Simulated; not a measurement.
# TiRu (Pm-3m): relaxation of cell and atoms with HF

Aim: the relaxation of cell and atoms of TiRu with HF.

All numbers are computed with an electronic-structure code; they aren't measurements. Logs are shortened: lines on timing, memory, paths and dates and some standing lists are left out, and cuts for length are marked.

## (1) The crystal as given

Symmetry: Pm-3m, No. 221, cubic system. The conventional cell has a = 3.067 Å, b = 3.067 Å, c = 3.067 Å, α = 90.00°, β = 90.00°, γ = 90.00°. Around Ru (site symmetry m-3m) lie 8 Ti at 2.66 Å. Ti (site symmetry m-3m) has 8 Ru at 2.66 Å as nearest neighbours.

## (2) Relaxation of cell and atoms, HF

input

```
crystal:
  lattice:
    - [3.067, 0.0, 0.0]
    - [0.0, 3.067, 0.0]
    - [0.0, 0.0, 3.067]
  atoms:
    - { symbol: Ru, position: [0.0, 0.0, 0.0] }
    - { symbol: Ti, position: [0.5, 0.5, 0.5] }
hamiltonian:
  xc: hf
  pseudopotentials: { kind: paw }
kpoints:
  mp_grid: { grid: [5, 5, 5] }
scf:
  occupations: { method: fermi_dirac, width: 0.05 }
output:
  forces: true
  stress: true
  eigenvalues: true
  write_density: true
  write_potential: true
  elf: true
  volumetric_format: npy
relax:
  f_tol: 0.01
  max_steps: 40
  cell: { stress_tol: 0.05 }
```

Potentials or basis: built-in PAW.

Output:

```text
GPUs: using 1 of 1 available (devices: 1).
Engine: dft, x86_64-unknown-linux-gnu
Pseudopotentials: kind: paw
Pseudopotential: Ru, paw, valence charge 16, recommended cutoff 420 eV (normal), Ru.paw
Pseudopotential: Ti, paw, valence charge 12, recommended cutoff 420 eV (normal), Ti.paw
Functional definition: HF
  exchange = exact_x
  correlation = 0
device memory: the entry about to start is reckoned to put 0.4 GiB on a device that reports 29.9 GiB free (of which the cap on the GPU budget leaves the run 18.0 GiB)
GPU FFT provider: cuFFT
GPU libraries: cuBLAS 13.8.2, cuFFT 12.4.0, cuSOLVER 12.3.4
Crystal: 2 atoms, lattice volume = 28.850 Å³
Basis set: ecut = 420 eV, 587 PW (Γ)
Bands: 18, of which v1, the nominal top of the filled ones, is band 14 counted from 1 (13 counted from 0)
Symmetry: 48 space group operations
Space group: Pm-3m (ITA 221), of the structure as read, at distance tolerance 3.1e-5 Å
k-points: 10 of 125
Non-local potential: Ru, projectors of the file, l = 0: 3, l = 1: 2, l = 2: 2, l = 3: 1
Non-local potential: Ti, projectors of the file, l = 0: 3, l = 1: 2, l = 2: 3, l = 3: 1
PAW form: soft (Blöchl's): semilocal exchange-correlation on the pseudo side does not see the compensation charge
PAW frozen core: Ru, regenerated for the run's functional, and the local potential with it (the file was generated under x = pbe(κ = 0.804, μ = 0.2195149727645171), c = pbe(β = 0.06672455060314922))
PAW frozen core: Ti, regenerated for the run's functional, and the local potential with it (the file was generated under x = pbe(κ = 0.804, μ = 0.2195149727645171), c = pbe(β = 0.06672455060314922))
PAW one-centre angular grid: Ru, 590 points (default); XC on 64 Gauss nodes
PAW one-centre angular grid: Ti, 590 points (default); XC on 64 Gauss nodes
Initial density: superposition of atomic densities (neutral atoms: chi_scale 0, normalization atom), corrected by the library's trained network
Initial wavefunctions: pseudopotential atomic-orbital guess
GPU buffer pool allocated for 13824 grid points (all kernels)
GPU transforms: local potential and band sums: pruned to the plane-wave sphere, on 24×24×24
Functional: x = pbe(κ = 0.804, μ = 0.2195149727645171), c = none, warm-up for x = 0 pbe(κ = 0.804, μ = 0.2195149727645171) + 1 exact, c = none
SCF iter   1: F=—  HF=-8289.925211 eV  |F-HF|=—  |Δ(HF+E_count)|=         —  Δρ=8.50e-3  dr2=1.64e-2  ethr=1.77e-3  ⟨swp⟩=4.3  Hψ=656  notcnv=0
preconditioner: auto → none  [insulator: Δε(μ)=0.590 eV  Ē_g=4.353 eV  σ=0.050 eV  W_gap=0.50  n_scr=6 (ndim 8)  ℏωp=23.9 eV  f_vac=0.000  D(μ)=0.96/eV (n_scr^D=6)]
SCF iter   2: F=—  HF=-8289.924698 eV  |F-HF|=—  |Δ(HF+E_count)|=   5.13e-4  Δρ=3.22e-3  dr2=1.97e-3  ethr=5.87e-5  ⟨swp⟩=2.9  Hψ=374  notcnv=0
SCF iter   3: F=—  HF=-8289.924991 eV  |F-HF|=—  |Δ(HF+E_count)|=   2.93e-4  Δρ=9.81e-4  dr2=2.07e-4  ethr=7.05e-6  ⟨swp⟩=4.4  Hψ=417  notcnv=0
SCF iter   4: F=—  HF=-8289.924977 eV  |F-HF|=—  |Δ(HF+E_count)|=   1.35e-5  Δρ=4.15e-4  dr2=7.08e-5  ethr=7.41e-7  ⟨swp⟩=3.4  Hψ=419  notcnv=0
iter 5 solved again at ethr=9.79e-9 eV; its pass at ethr=2.53e-7 eV (dr2=2.74e-6 eV) is discarded
SCF iter   5: F=—  HF=-8289.924979 eV  |F-HF|=—  |Δ(HF+E_count)|=   1.38e-6  Δρ=1.17e-4  dr2=2.19e-6  ethr=9.79e-9  ⟨swp⟩=3.5  Hψ=685  notcnv=0
eigensolver tolerance schedule: the retry pair's looser diagonalisation over-reported the residual by 0.25 of it (diagonalisation noise at 0.26 of the residual, at the tolerance the schedule requests for it); recorded, not acted on — ethr = c·dr2/N_el stays at c = 1.0e-1
SCF iter   6: F=—  HF=-8289.924979 eV  |F-HF|=—  |Δ(HF+E_count)|=   6.89e-7  Δρ=4.83e-5  dr2=5.80e-7  ethr=7.83e-9  ⟨swp⟩=3.7  Hψ=369  notcnv=0
SCF iter   7: F=—  HF=-8289.924979 eV  |F-HF|=—  |Δ(HF+E_count)|=   5.17e-8  Δρ=1.90e-5  dr2=1.13e-7  ethr=2.07e-9  ⟨swp⟩=2.1  Hψ=323  notcnv=0
SCF iter   8: F=—  HF=-8289.924979 eV  |F-HF|=—  |Δ(HF+E_count)|=  8.95e-10  Δρ=2.51e-6  dr2=1.40e-9  ethr=4.03e-10  ⟨swp⟩=3.6  Hψ=343  notcnv=0
SCF iter   9: F=-8289.924979 eV  HF=-8289.924979 eV  |F-HF|=5.46e-12  |Δ(HF+E_count)|=  7.46e-10  Δρ=2.49e-7  dr2=3.08e-12  ethr=4.99e-12  ⟨swp⟩=4.0  Hψ=478  notcnv=0
SCF 1 converged in 9 iterations: F = -8289.924979 eV  dr2 = 3.08e-12
device memory: the entry about to start is reckoned to put 1.0 GiB on a device that reports 30.0 GiB free (of which the cap on the GPU budget leaves the run 18.0 GiB)
[... 431 lines left out ...]
Exchange kernel: α = 1.0000, full range, Wigner–Seitz truncation, v(0) = 8277.2527 eV·Å³, q-mesh 5×5×5, nearest image of the exchange supercell L = 15.54 Å, pair-density grid 18×18×18, without the augmentation charges, whose exchange is taken in its separable form by FFT convolution over the k-point mesh (sized by the pseudopotential files, 24×24×24 at the most), smooth part of the exact exchange by density-matrix convolution in up to 1.50 GiB of GPU memory as planned if the GPU has room (build and FFT work areas not counted)
Frozen-core exchange: fock
SCF iter   1: F=—  HF=-8297.078695 eV  |F-HF|=—  |Δ(HF+E_count)|=         —  Δρ=6.87e-6  dr2=6.40e-9  ethr=1.07e-8  ⟨swp⟩=9.2  Hψ=626  notcnv=0
preconditioner: auto → none  [insulator: Δε(μ)=6.326 eV  Ē_g=13.434 eV  σ=0.050 eV  W_gap=1.00  n_scr=6 (ndim 8)  ℏωp=23.5 eV  f_vac=0.000  D(μ)=0.00/eV (n_scr^D=0)]
SCF iter   2: F=—  HF=-8297.078695 eV  |F-HF|=—  |Δ(HF+E_count)|=   1.73e-9  Δρ=3.92e-6  dr2=1.47e-9  ethr=1.31e-11  ⟨swp⟩=3.7  Hψ=450  notcnv=0
Mixer restart at iter 2: flushing history
SCF iter   3: F=-8297.078695 eV  HF=-8297.078695 eV  |F-HF|=2.51e-10  |Δ(HF+E_count)|=   3.74e-9  Δρ=1.15e-6  dr2=5.62e-10  ethr=1.10e-12 (applied; sched 1.00e-12)  ⟨swp⟩=5.4  Hψ=656  notcnv=0
SCF 28 stopped early in 3 iterations: F = -8297.078695 eV  dr2 = 5.62e-10
hybrid outer 2: dexx = +1.644e-8 eV, tail = 2.63e-9 eV, Δε = 2.34e-4 eV (about 1.63e-5 eV left of the loop's levels)
GPU FFT provider: cuFFT
GPU libraries: cuBLAS 13.8.2, cuFFT 12.4.0, cuSOLVER 12.3.4
GPU buffer pool allocated for 13824 grid points (all kernels)
GPU transforms: local potential and band sums: pruned to the plane-wave sphere, on 24×24×24
Exchange kernel: α = 1.0000, full range, Wigner–Seitz truncation, v(0) = 8277.2527 eV·Å³, q-mesh 5×5×5, nearest image of the exchange supercell L = 15.54 Å, pair-density grid 18×18×18, without the augmentation charges, whose exchange is taken in its separable form by FFT convolution over the k-point mesh (sized by the pseudopotential files, 24×24×24 at the most), smooth part of the exact exchange by density-matrix convolution in up to 1.50 GiB of GPU memory as planned if the GPU has room (build and FFT work areas not counted)
Frozen-core exchange: fock
SCF iter   1: F=—  HF=-8297.078695 eV  |F-HF|=—  |Δ(HF+E_count)|=         —  Δρ=8.34e-7  dr2=1.30e-10  ethr=4.70e-11  ⟨swp⟩=9.4  Hψ=621  notcnv=0
preconditioner: auto → none  [insulator: Δε(μ)=6.279 eV  Ē_g=13.266 eV  σ=0.050 eV  W_gap=1.00  n_scr=6 (ndim 8)  ℏωp=23.5 eV  f_vac=0.000  D(μ)=0.00/eV (n_scr^D=0)]
SCF iter   2: F=—  HF=-8297.078695 eV  |F-HF|=—  |Δ(HF+E_count)|=  2.35e-10  Δρ=6.19e-7  dr2=5.60e-11  ethr=1.00e-12  ⟨swp⟩=5.5  Hψ=529  notcnv=0
SCF iter   3: F=-8297.078695 eV  HF=-8297.078695 eV  |F-HF|=3.64e-12  |Δ(HF+E_count)|=  1.69e-10  Δρ=1.95e-7  dr2=6.72e-12  ethr=1.00e-12  ⟨swp⟩=5.0  Hψ=555  notcnv=0
SCF 29 converged in 3 iterations: F = -8297.078695 eV  dr2 = 6.72e-12
  Residual-converged pass: ⟨swp⟩=3.3  Hψ=459  notcnv=0  max |occ|·‖R‖ = 9.0e-9 eV (tolerance 1.0e-8 eV)  dr2=6.74e-12  dr2_onsite=2.35e-13  max |Δocc| = 0.0e0
hybrid outer 3: dexx = +1.233e-9 eV, tail = 1.37e-10 eV, Δε = 6.08e-5 eV (about 9.67e-6 eV left of the loop's levels)
relax step   5: F+E_penalty+E_count = -8297.07869526 eV  Δ(F+E_penalty+E_count) = -1.791e-3 eV  max|allowed force component| = 5.515e-24 eV/Å  Δτ_max = 0.0000 Å  P = -0.009 GPa  Ω = 30.027 Å³  stress off target by 8.72e-3 GPa  SCF on the basis re-selected at this cell (its energy is not comparable with the rows above)  (12 SCF iters)
basis re-selected at this cell: Δ(F+E_penalty+E_count) = -1.791e-3 eV, ΔP = -0.003 GPa vs the last step (what re-selecting the basis moved, of the pressure what is left beyond the Pulay correction that the steps carried, after the strain that the cell walked since its last selection, with what the two solves' SCF thresholds leave and, on support functions, any second-order correction that the steps lacked; it is no measure of the basis error at this ecutwfc). This SCF's stress stands 8.72e-3 GPa from its target on what of the cell is left free (relax.cell.stress_tol is 5.00e-2 GPa) and its largest allowed force component is 5.51e-24 eV/Å (relax.f_tol is 1.00e-2 eV/Å): within both
hybrid SCF converged: 3 outer / 12 inner (+0 warm-up), last move |dexx| = 1.23e-9 eV, tail = 1.37e-10 eV
Stability not checked: this state was not tested for a lower state beside it, because the functional holds exact exchange (a hybrid, or Hartree-Fock), whose exchange loop this test does not read (fock_operator; see scf.lower_state_search)
Free energy (F): -8297.078695 eV
Frozen-core exchange: fock
Harris-Foulkes:  -8297.078695 eV  (|F-HF|=3.64e-12)
Internal energy: -8297.078695 eV  (E = F + TS)
E sigma→0 (E₀):  -8297.078695 eV
Fermi energy:    19.839475 eV
--- Per-component energies (eV) ---
  E_band       = -504.146408
  E_kinetic    = 782.589803
  E_local      = -2079.233379  (includes V_loc(G=0)·N_el)
  E_nonlocal   = 325.153851
  E_hartree    = 728.472839
  E_xc         = 0.000000
  E_vxc        = 0.000000  (∫ρ·V_xc dr)
  E_exx        = -424.066490  (= α·E_x^exact, valence–valence)
  E_paw        = -4285.382169  (= ΣΔE_a)
  E_vpaw       = -141.469390  (= ΣTr[D̂ρ^β])
  E_aug_tail   = -0.000076  (compensation charges beyond the density's cutoff)
  E_ewald      = -3342.297118
  E_core_change = -2.315957  (= ΣΔE_core)
  E_smearing   = -0.000000  (= −TS)
  E_closure    = 0.000000  (closes the sum)
  Σ components = -8297.078695   (vs F -8297.078695, Δ=0.00e0)
--- Forces (eV/Å), atoms counted from 1 ---
  atom   1  Ru     0.00000000    -0.00000000     0.00000000
  atom   2  Ti    -0.00000000     0.00000000     0.00000000
  max |Σ_I F_I| component: 8.82e-24 eV/Å
--- Stress (GPa, compression-positive) ---
       -0.008717       0.000000      -0.000000
        0.000000      -0.008717       0.000000
       -0.000000       0.000000      -0.008717
  P = ⅓ Tr σ = -0.0087 GPa (-0.087 kbar)
--- Band table (eV; the first three rows and the last of 10) ---
  k-point 0: bands = ["-72.1261", "-59.4007", "-36.4305", "-36.4305", "-36.4305", "-28.7359", "-28.7359", "-28.7359", "5.8359", "11.4404", "11.4404", "13.6703", "13.6703", "13.6703", "26.9381", "26.9381", "27.3414", "27.3414"]
  k-point 1: bands = ["-72.1193", "-59.3944", "-36.5178", "-36.4188", "-36.4188", "-28.8440", "-28.7436", "-28.7436", "6.9785", "12.0706", "12.2190", "13.3870", "13.3870", "13.9869", "25.6234", "25.6656", "25.6656", "26.8020"]
  k-point 2: bands = ["-72.1081", "-59.3846", "-36.6590", "-36.3997", "-36.3997", "-29.0178", "-28.7554", "-28.7554", "9.7105", "12.4563", "12.9710", "12.9710", "14.1410", "14.5547", "22.9446", "23.9566", "23.9566", "25.8982"]
  k-point 9: bands = ["-72.0750", "-59.3425", "-36.6444", "-36.6350", "-36.6350", "-28.9378", "-28.9378", "-28.9241", "10.1942", "10.5912", "10.5912", "14.7372", "15.2744", "15.2744", "25.8628", "25.8628", "27.7147", "27.7147"]
--- Relaxed structure (4 steps of the walk, 3 accepted, 1 SCFs on fresh bases) ---
  F+E_penalty+E_count = -8297.07869526 eV   max|allowed force component| = 5.515e-24 eV/Å   (the final SCF, on the basis selected at the relaxed cell)
  cell:  # Å, volume = 30.0265 Å³
    - [3.108147833852326, 1.6049416203226966e-34, -3.0493890786131233e-34]
    - [1.2839532962581572e-34, 3.1081478338523265, -1.925929944387236e-34]
    - [-1.7654357823549661e-34, -6.419766481290786e-35, 3.1081478338523265]
  atoms:
    - { symbol: Ru, position: [4.5689548885712976e-46, -9.51865601785687e-48, -1.4981364335015035e-95] }
    - { symbol: Ti, position: [0.5, 0.5, 0.5] }
```

Wall time 50 s (1 × NVIDIA H100 80GB HBM3 with 2 threads of AMD EPYC 7R13 (Zen 3), shared host); peak memory 1.9 GiB.

Results:

| Item | Value |
| --- | --- |
| Free energy | -8297.0787 eV |
| Relaxed volume | 15.01 Å³/atom |
| Relaxed cell | a = 3.108 Å, b = 3.108 Å, c = 3.108 Å, α = 90.00°, β = 90.00°, γ = 90.00° |
| Space group after relaxing (to 0.05 Å) | Pm-3m (No. 221) |
| Energy gained by relaxing | 19.0 meV/atom |
| Ionic steps | 4 |
| Pressure after relaxing | 0.0 GPa |
| Band gap on the k mesh | 6.26 eV, indirect (least direct gap 8.39 eV) |

The path:
| step | energy change (eV) | largest force (eV/Å) | volume (Å³) |
| --- | --- | --- | --- |
| 1 | 0.0000 | 0.0000 | 28.85 |
| 2 | -0.0358 | 0.0000 | 30.12 |
| 3 | -0.0362 | 0.0000 | 30.03 |
| 4 | -0.0380 | 0.0000 | 30.03 |

Final structure:
```xyz
2
Lattice="3.1081 0.0000 0.0000 0.0000 3.1081 0.0000 0.0000 0.0000 3.1081" Properties=species:S:1:pos:R:3 pbc="T T T"
Ru    0.0000    0.0000    0.0000
Ti    1.5541    1.5541    1.5541
```

Levels at points of the mesh, in eV from the valence-band top:
| k point | band 10 | band 11 | band 12 | band 13 | band 14 | band 15 | band 16 | band 17 | band 18 |
| --- | --- | --- | --- | --- | --- | --- | --- | --- | --- |
| (0.00, 0.00, 0.00) | -5.24 | -5.24 | -3.01 | -3.01 | -3.01 | 10.26 | 10.26 | 10.66 | 10.66 |

Caveat: odd divisions of the mesh miss points on the zone boundary, where band edges often lie, so the gap on the mesh can be too wide; the plane-wave basis is chosen anew once the cell has moved, so the energies of steps on either side of that aren't comparable; the PAW data sets come from PBE, with cores solved anew for the run's functional, which leaves a small shift of forces and pressure.
